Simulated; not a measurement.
Input and command of a calculation (plane waves; scalar-relativistic PAW potentials unless the input names others):

```yaml
crystal:
  lattice:
    - [3.3739159071, 0.0, 0.0]
    - [0.0, 3.3739159071, 0.0]
    - [0.0, 0.0, 4.4223567397]
  atoms:
    - { symbol: Al, position: [0.5, 0.5, 0.5] }
    - { symbol: Ga, position: [0.0, 0.0, 0.0] }
    - { symbol: "N", position: [0.5, 0.0, 0.7390831718] }
    - { symbol: "N", position: [0.0, 0.5, 0.2609168282] }
basis:
  ecutwfc: "520 ev"
kpoints:
  mp_grid: { grid: [8, 8, 6] }
hamiltonian:
  xc: r2scan
scf:
  occupations: { method: gaussian, width: 0.05 }
  max_iter: 80
output:
  forces: true
  eigenvalues: true
  stress: true
```

```bash
dft run input.yaml --threads 1 --pin off --max-ram 2560MiB --backend cpu --events-out ev --progress --plain --runs-dir out
```

Will this input run?

The program refuses it, because of a cutoff in the wrong unit (basis.ecutwfc: 500 → "520 ev"). With the sound run's settings it is accepted.

Abridged log:
```
Error: YAML parse error: error: line 12 column 12: unknown unit factor `ev` — a unit is read by its exact case: `eV` is a unit here, `ev` is not
  --> <input>:12:12
   |
10 |     - { symbol: "N", position: [0.0, 0.5, 0.2609168282] }
11 | basis:
12 |   ecutwfc: "520 ev"
   |            ^ unknown unit factor `ev` — a unit is read by its exact case: `eV` is a unit here, `ev` is not
13 | kpoints:
14 |   mp_grid: { grid: [8, 8, 6] }
   |
```